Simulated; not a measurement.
Crystal: AlBW.

```
CELL_PARAMETERS angstrom
1.60080 -6.95295 0.00000
1.60080 6.95295 0.00000
0.00000 0.00000 3.10200
ATOMIC_POSITIONS crystal
Al 0.69731 0.30326 0.24143
Al 0.30022 0.70046 0.75080
B 0.54296 0.46964 0.25695
B 0.46237 0.53641 0.75409
W 0.07641 0.89570 0.76144
W 0.92074 0.09454 0.23528
```

* Program: an electronic-structure code
* Task: relaxation of cell and atoms
* Functional: PBEsol
* Potentials or basis: built-in PAW
* Cutoff: 420 eV (not typed: the program's choice for these potentials)
* k mesh: 9 × 9 × 9
* Occupations: fermi-dirac, width 0.05 eV
* Spin: no spin polarisation

At the start: volume 11.51 Å³/atom.

Q: How do energy, volume and symmetry change on relaxing?

A: It ends after 7 steps and the volume is 11.48 Å³/atom (-0.2 %); space group Cmcm (No. 63, to 0.05 Å).

The path:
| step | energy change (eV) | largest force (eV/Å) | volume (Å³) |
| --- | --- | --- | --- |
| 1 | 0.0000 | 1.2554 | 69.05 |
| 2 | -0.0839 | 0.5215 | 68.62 |
| 3 | -0.1068 | 0.2060 | 69.01 |
| 4 | -0.1150 | 0.0266 | 68.95 |
| 5 | -0.1152 | 0.0045 | 68.88 |
| 6 | -0.1151 | 0.0030 | 68.89 |
| 7 | -0.1151 | 0.0030 | 68.89 |

Final structure:
```
CELL_PARAMETERS angstrom
1.59631 -6.96324 0.00000
1.59630 6.96324 0.00000
0.00000 0.00000 3.09904
ATOMIC_POSITIONS crystal
Al 0.69966 0.30034 0.25000
Al 0.30035 0.69966 0.75000
B 0.53422 0.46578 0.25000
B 0.46578 0.53422 0.75000
W 0.09004 0.90996 0.75000
W 0.90996 0.09004 0.25000
```

Caveat: the plane-wave basis is chosen anew once the cell has moved, so the energies of steps on either side of that aren't comparable; the PAW data sets come from PBE, with cores solved anew for the run's functional, which leaves a small shift of forces and pressure.

Run time: the PBEsol cell relaxation behind this (6 atoms in its input) needed 2.9 min (wall time) on 2 threads of AMD EPYC 7R43 (Zen 3), with a peak memory of 0.84 GiB. Launch command: `dft run input.yaml --threads 2 --pin off --max-ram 5632MiB --backend cpu --events-out ev --progress --plain --runs-dir out`. The host was shared, and the program was a development build.
